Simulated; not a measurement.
Density of states of BeBr2 (Ibam, a = 5.527 Å, b = 10.441 Å, c = 5.501 Å, α = 90.00°, β = 90.00°, γ = 90.00°), in states per eV and primitive cell, averaged over bins of 0.5 eV. Method: DFT PBE+D3(BJ), scalar-relativistic, plane waves, PAW.

Settings: cutoff 420 eV, Γ-centred mesh 6×6×6 on the computed 6-atom cell, Gaussian smearing of 0.02 eV; no spin polarisation.

The cell is relaxed at this level. The states (both spins) are summed by tetrahedra on a 9×9×9 mesh at the self-consistent density. Energies are bin centres; the table starts no lower than −8 eV and ends at 6 eV, or lower where the solved bands end.

The gap is 5.34 eV at this level, with the zero inside it.

```tsv
E − E_F (eV)	total	Br 4p	Be 2s	Br 4s
-6.60	7.73	5.97	1.13	0.49
-6.10	1.24	1.07	0.09	0.01
-5.60	5.01	4.63	0.08	0.02
-5.10	4.73	4.40	0.05	0.01
-4.60	4.78	4.54	0.03	0.02
-4.10	7.89	7.58	0.02	0.03
-3.60	6.05	5.90	0.02	0.02
-3.10	9.17	9.08	0.01	0.01
-2.60	1.40	1.40	0.00	0.00
-2.10	0.00	0.00	0.00	0.00
-1.60	0.00	0.00	0.00	0.00
-1.10	0.00	0.00	0.00	0.00
-0.60	0.00	0.00	0.00	0.00
-0.10	0.00	0.00	0.00	0.00
0.40	0.00	0.00	0.00	0.00
0.90	0.00	0.00	0.00	0.00
1.40	0.00	0.00	0.00	0.00
1.90	0.00	0.00	0.00	0.00
2.40	0.00	0.00	0.00	0.00
2.90	0.53	0.04	0.07	0.02
3.40	3.51	0.29	0.56	0.07
3.90	6.17	0.52	1.02	0.13
4.40	5.85	0.50	0.90	0.11
4.90	5.21	0.50	0.88	0.10
5.40	7.30	0.49	0.53	0.06
```

The columns after the total are the Löwdin projections on the occupied valence shells of the potentials. The rest of the total lies in shells that are empty in the free atom, which aren't projected, and between the atoms.

Cost: 1 run of about 1.7 core-minutes, on Arm Neoverse V1 (shared hosts).